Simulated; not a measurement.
Two inputs for MgGaBO₄

Cell: a Materials Project structure (computed, not necessarily an observed phase), atoms as given.

Space group Pnma (No. 62); a = 9.3156, b = 3.1136, c = 9.4003 Å.

| site | Wyckoff | site symmetry | x | y | z |
| --- | --- | --- | --- | --- | --- |
| Mg | 4c | .m. | 0.6039 | 0.2500 | 0.8127 |
| Ga | 4c | .m. | 0.6154 | 0.2500 | 0.4298 |
| B | 4c | .m. | 0.6637 | 0.2500 | 0.1271 |
| O13 | 4c | .m. | 0.0080 | 0.2500 | 0.8856 |
| O17 | 4c | .m. | 0.5200 | 0.2500 | 0.1292 |
| O21 | 4c | .m. | 0.7408 | 0.2500 | 0.9969 |
| O25 | 4c | .m. | 0.7416 | 0.2500 | 0.2560 |

One atom of each set is listed.

Reference run. The numbers come from a DFT calculation (PBE, plane waves and PAW, scalar-relativistic, 420 eV cutoff, Γ-centred 3×7×3 k-points, Fermi–Dirac smearing 0.02 eV).

(1) The input is changed as follows: `basis.ecutwfc`: not typed → 500 eV. What happens to V_zz (10²¹ V/m²) and η?

## Answers

(1) 

| site | V_zz reference | η reference | V_zz changed | η changed |
| --- | --- | --- | --- | --- |
| Mg | 0.70 | 0.25 | 0.70 | 0.24 |
| Ga | 5.00 | 0.29 | 5.00 | 0.29 |
| B | 2.67 | 0.35 | 2.68 | 0.35 |
| O13 | -3.86 | 0.13 | -3.87 | 0.13 |
| O17 | -8.41 | 0.42 | -8.43 | 0.42 |
| O21 | -7.63 | 0.47 | -7.65 | 0.47 |
| O25 | 5.71 | 0.04 | 5.73 | 0.04 |

No V_zz moves by more than 0.03. SCF iterations: 8 and 8.

Of two timed runs behind this (inputs of 28 atoms), the shorter took 82 s of wall time and the longer 83 s, on one thread of Arm Neoverse V1. Launch command: `dft run input.yaml --threads 1 --pin off --max-ram 2560MiB --backend cpu --events-out ev --progress --plain --runs-dir out`. The hosts were shared, and the program was a development build.
